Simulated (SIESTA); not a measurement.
Runs of SIESTA 5.4.2 on Cu. The structure is hexagonal, space group P6_3/mmc (No. 194). Conventional cell: a = 2.534 Å, b = 2.534 Å, c = 4.113 Å, α = 90.00°, β = 90.00°, γ = 120.00°. Cu (site symmetry -6m2) has 12 Cu at 2.52 to 2.53 Å as nearest neighbours. This isn't the form of Cu at room conditions, which is fcc.

| potentials or basis | gap on the mesh (eV) | pressure (GPa) |
| --- | --- | --- |
| PseudoDojo 0.4 standard (PBEsol files), DZP (energy shift 0.003 Ry; two zetas on semicore shells) | none | (b) |
| PseudoDojo 0.4 standard (PBEsol files), DZ (energy shift 0.003 Ry; two zetas on semicore shells) | none | -4.7 |
| PseudoDojo 0.4 standard (PBEsol files), TZP (energy shift 0.003 Ry; two zetas on semicore shells) | none | -2.4 |
| PseudoDojo 0.4 standard (PBEsol files), SZ (energy shift 0.003 Ry) | none | 39.6 |
| PseudoDojo 0.4 standard (PBEsol files), SZP (energy shift 0.003 Ry) | none | (a) |
| PseudoDojo 0.4 standard (PBEsol files), TZDP (energy shift 0.003 Ry; two zetas on semicore shells) | none | -2.0 |

Alike in all rows: task band structure; level PBEsol; no spin polarisation; cell as given; k mesh 12 × 12 × 7; smearing fermi-dirac 0.05 eV; grid cutoff 800 Ry; energy shift 0.003 Ry.

Question: Fill in the values left out.

Answer: (a) -3.8; (b) -1.7.

Caveats: short orbitals over semicore shells can move pressures by several GPa; the basis of atomic orbitals isn't converged, which shifts pressures, moduli and gaps; the basis has no polarisation orbitals (some runs); the pressure on the cell as given is tens of GPa (some runs).

A gap of «none» marks a metal or a gap under the smearing width.

Time and hardware: 6 timed runs behind this (PBEsol band structure; inputs of 2 atoms) took 7.9 to 72 s of wall time each (median 30 s), on one thread of Arm Neoverse V2. Launch command of the longest: `siesta Cu.fdf > Cu.out 2>&1`. The hosts were shared with other jobs.
